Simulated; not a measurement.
Runs of the program on SnAs. The structure is cubic, space group Fm-3m (No. 225). Conventional cell: a = 5.681 Å, b = 5.681 Å, c = 5.681 Å, α = 90.00°, β = 90.00°, γ = 90.00°. Sn (site symmetry m-3m) is surrounded by 6 As at 2.84 Å. As (site symmetry m-3m) has 6 Sn at 2.84 Å as nearest neighbours.

| task | level | cell | cutoff (eV) | smearing | gap on the mesh (eV) | pressure (GPa) | relaxed volume (Å³/atom) |
| --- | --- | --- | --- | --- | --- | --- | --- |
| relaxation of cell and atoms | LDA | relaxed | - | fermi-dirac 0.05 eV | - | 0.0 | 22.81 |
| relaxation of cell and atoms | BLYP+D4 | relaxed | - | fermi-dirac 0.05 eV | - | 0.0 | (a) |
| single point | PBE | as given | 228 | tetrahedron | none | 4.8 | - |
| single point | PBE | as given | 228 | gaussian 0.012 eV | none | (b) | - |
| relaxation of cell and atoms | PBEsol+D4 | relaxed | - | fermi-dirac 0.05 eV | - | 0.0 | 22.79 |

Alike in all rows: potentials or basis all-electron LAPW, scalar-relativistic; no spin polarisation; k mesh 8 × 8 × 8; basis error allowed 0.001 eV/atom.

**Question.** Estimate the missing entries.

**Answer.** (a) 24.27; (b) 4.9.

Caveats: with tetrahedron occupations forces and stress needn't match the slope of the energy (some runs).

A k mesh can miss the band edges, and the runs leave out spin-orbit coupling on As, Sn.

A gap of «none» marks a metal or a gap under the smearing width.

Wall time of the runs with 2 atoms in the input: PBE single point (2 runs), 2.4 to 2.7 s each; LDA cell relaxation, 6 s; PBEsol+D4 cell relaxation, 6.3 s; BLYP+D4 cell relaxation, 8 s. They ran on one thread of AMD EPYC 9R45 (Zen 5). This isn't a like-for-like benchmark. The hosts were shared, so the times are rough. The program was a development build.
